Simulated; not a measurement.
Input and command of a plane-wave DFT calculation:

```yaml
crystal:
  lattice:
    - [0.0, 3.2391, 3.2391]
    - [3.2391, 0.0, 3.2391]
    - [3.2391, 3.2391, 0.0]
  atoms:
    - { symbol: In, position: [0.0, 0.0, 0.0] }
    - { symbol: Sb, position: [0.763368303, 0.763368303, 0.763368303] }
basis:
  ecutwfc: 500
kpoints:
  mp_grid: { grid: [10, 10, 10] }
hamiltonian:
  xc: r2scan
scf:
  occupations: { method: gaussian, width: 0.03 }
output:
  forces: true
  stress: true
  eigenvalues: true
```

```bash
dft run input.yaml --threads 1 --pin off --max-ram 2560MiB --backend cpu --events-out ev --progress --plain --runs-dir out
```

Processor: Arm Neoverse V1, 1 thread, on a host shared with other jobs.

Question: Estimate time, memory and problem size.

Answer: About 35 s on 1 thread of Arm Neoverse V1, with other jobs on the host, peak memory 0.64 GiB. It solves 18 bands at 116 k points (the mesh reduced by symmetry) with about 1759 plane waves, in 6 SCF iterations.
